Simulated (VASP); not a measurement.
Write the native input for VASP 6.6.1 that does the following.

| Property | Result |
| --- | --- |
| Task | RPA correlation energy |
| Functional | PBE |
| Potentials or basis | VASP PAW PBE potentials, release 64 (Zr_sv_GW, H_GW) |
| Cutoff | 400 eV |
| k mesh | 5 × 5 × 5 |
| Occupations | gaussian, width 0.05 eV |
| Spin | no spin polarisation |
| Cutoff of the response function | 200 |
| Frequency points | 8 |
| Further INCAR settings | ALGO = ACFDT; EDIFF = 1e-08; NBANDS = 531 |

Crystal: ZrH2.

```
Zr H
1.0
     0.00000    2.40923    2.40923
     2.40923    0.00000    2.40923
     2.40923    2.40923    0.00000
Zr H
1 2
Direct
  0.00000 0.00000 0.00000
  0.25000 0.25000 0.25000
  0.75000 0.75000 0.75000
```

The cell is a database's computed one.

The input as run:

POSCAR

```
ZrH2
1.0
    0.0000000000      2.4092250000      2.4092250000
    2.4092250000      0.0000000000      2.4092250000
    2.4092250000      2.4092250000      0.0000000000
Zr H
1 2
Direct
    0.0000000000      0.0000000000      0.0000000000
    0.2500000000      0.2500000000      0.2500000000
    0.7500000000      0.7500000000      0.7500000000
```

INCAR.step1

```
PREC     = Accurate       # precision mode
ENCUT    = 400            # plane-wave cutoff, eV
EDIFF    = 1E-8           # SCF threshold, eV
ISMEAR   = 0              # smearing method
SIGMA    = 0.05           # smearing width, eV
LREAL    = False          # projectors in reciprocal space
LASPH    = True           # aspherical terms in the spheres
NELM     = 80             # most SCF steps
ALGO     = Normal         # electronic algorithm
LWAVE    = True           # write WAVECAR
LCHARG   = False          # write CHGCAR
GGA      = PE             # functional
```

INCAR.step2

```
PREC     = Accurate       # precision mode
ENCUT    = 400            # plane-wave cutoff, eV
EDIFF    = 1E-8           # SCF threshold, eV
ISMEAR   = 0              # smearing method
SIGMA    = 0.05           # smearing width, eV
LREAL    = False          # projectors in reciprocal space
LASPH    = True           # aspherical terms in the spheres
NELM     = 1              # most SCF steps
ALGO     = EIGENVAL       # electronic algorithm
LWAVE    = False          # write WAVECAR
LCHARG   = False          # write CHGCAR
GGA      = PE             # functional
LHFCALC  = True           # exact exchange
AEXX     = 1.0            # exact-exchange fraction
ALDAC    = 0.0          
AGGAC    = 0.0          
ISTART   = 1            
PRECFOCK = Fast
```

INCAR.step3

```
PREC     = Accurate       # precision mode
ENCUT    = 400            # plane-wave cutoff, eV
EDIFF    = 1E-8           # SCF threshold, eV
ISMEAR   = 0              # smearing method
SIGMA    = 0.05           # smearing width, eV
LREAL    = False          # projectors in reciprocal space
LASPH    = True           # aspherical terms in the spheres
NELM     = 1              # most SCF steps
ALGO     = Exact          # electronic algorithm
LWAVE    = True           # write WAVECAR
LCHARG   = False          # write CHGCAR
GGA      = PE             # functional
NBANDS   = 531            # bands
LOPTICS  = True           # frequency-dependent dielectric function
ISTART   = 1
```

INCAR.step4

```
PREC     = Accurate       # precision mode
ENCUT    = 400            # plane-wave cutoff, eV
EDIFF    = 1E-8           # SCF threshold, eV
ISMEAR   = 0              # smearing method
SIGMA    = 0.05           # smearing width, eV
LREAL    = False          # projectors in reciprocal space
LASPH    = True           # aspherical terms in the spheres
NELM     = 80             # most SCF steps
ALGO     = ACFDT          # electronic algorithm
LWAVE    = False          # write WAVECAR
LCHARG   = False          # write CHGCAR
GGA      = PE             # functional
NBANDS   = 531            # bands
ENCUTGW  = 200            # cutoff of the response function
NOMEGA   = 8              # frequency points
ISTART   = 1            
PRECFOCK = Fast
```

KPOINTS

```
Automatic mesh
0
Gamma
  5 5 5
```

Potentials or basis: VASP PAW PBE potentials, release 64 (Zr_sv_GW, H_GW).

The run is started by

```console
$ cat potpaw_PBE.64/Zr_sv_GW/POTCAR potpaw_PBE.64/H_GW/POTCAR > POTCAR
$ cp INCAR.step1 INCAR
$ mpirun -np 1 vasp_std > vasp.out
$ cp INCAR.step2 INCAR
$ mpirun -np 1 vasp_std > vasp.out
$ cp INCAR.step3 INCAR
$ mpirun -np 1 vasp_std > vasp.out
$ cp INCAR.step4 INCAR
$ mpirun -np 1 vasp_std > vasp.out
```

It gave:

- Band gap on the k mesh, mean-field level: none (metal or under the smearing width)
- RPA correlation energy: -7.522 eV/atom
- RPA total energy per cell: -52.735 eV
- RPA correlation energy per cell: -22.566 eV

Caveat: the k mesh is coarse (spacing up to 0.45 Å⁻¹), so the values aren't converged; the ground state has no gap, which makes the many-body step unreliable.

Wall time 34 min on 1 thread of Intel(R) Xeon(R) Platinum 8175M CPU @ 2.50GHz (Skylake/Cascade Lake), on a shared host, peak memory 0.8 GiB.
